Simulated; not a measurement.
Input of a run:

File input.yaml:

```yaml
crystal:
  lattice:
    - [3.179064, 0.0, 0.0]
    - [0.0, 3.179064, 0.0]
    - [0.0, 0.0, 3.179064]
  atoms:
    - { symbol: Ti, position: [0.0, 0.0, 0.0] }
    - { symbol: Al, position: [0.5, 0.5, 0.5] }
hamiltonian:
  xc: r2scan
  pseudopotentials: { kind: paw }
kpoints:
  mp_grid: { grid: [8, 8, 8] }
scf:
  occupations: { method: fermi_dirac, width: 0.05 }
output:
  forces: true
  stress: true
  eigenvalues: true
relax:
  f_tol: 0.01
  max_steps: 40
  cell: { stress_tol: 0.05, p_target: 30.0 }
```

Potentials or basis: built-in PAW.

Command:

```bash
$ dft run input.yaml --threads 2 --pin off --max-ram 5632MiB --backend cpu --events-out ev --progress --plain --runs-dir out
```

Predict the space group after relaxing (to 0.05 Å).

Pm-3m (No. 221).

Estimate the relaxed volume.

13.37 Å³/atom.

Predict the relaxed cell.

a = 2.991 Å, b = 2.991 Å, c = 2.991 Å, α = 90.00°, β = 90.00°, γ = 90.00°.

Predict the band gap on the k mesh.

none (metal or under the smearing width).

The path:
```csv
step,energy change (eV),largest force (eV/Å),volume (Å³)
1,0.0000,0.0000,32.13
2,0.2705,0.0000,27.66
3,0.4597,0.0000,26.54
4,0.4183,0.0000,26.75
5,0.4198,0.0000,26.75
6,0.4210,0.0000,26.75
```

Caveat: the volume moved by over 15 %; the plane-wave basis is chosen anew once the cell has moved, so the energies of steps on either side of that aren't comparable; the PAW data sets come from PBE, with cores solved anew for the run's functional, which leaves a small shift of forces and pressure.

Run time: the r2SCAN cell relaxation behind this (2 atoms in its input) took 7.5 s of wall time on 2 threads of Arm Neoverse V1, with a peak memory of 0.36 GiB. The host was shared, and the program was a development build.
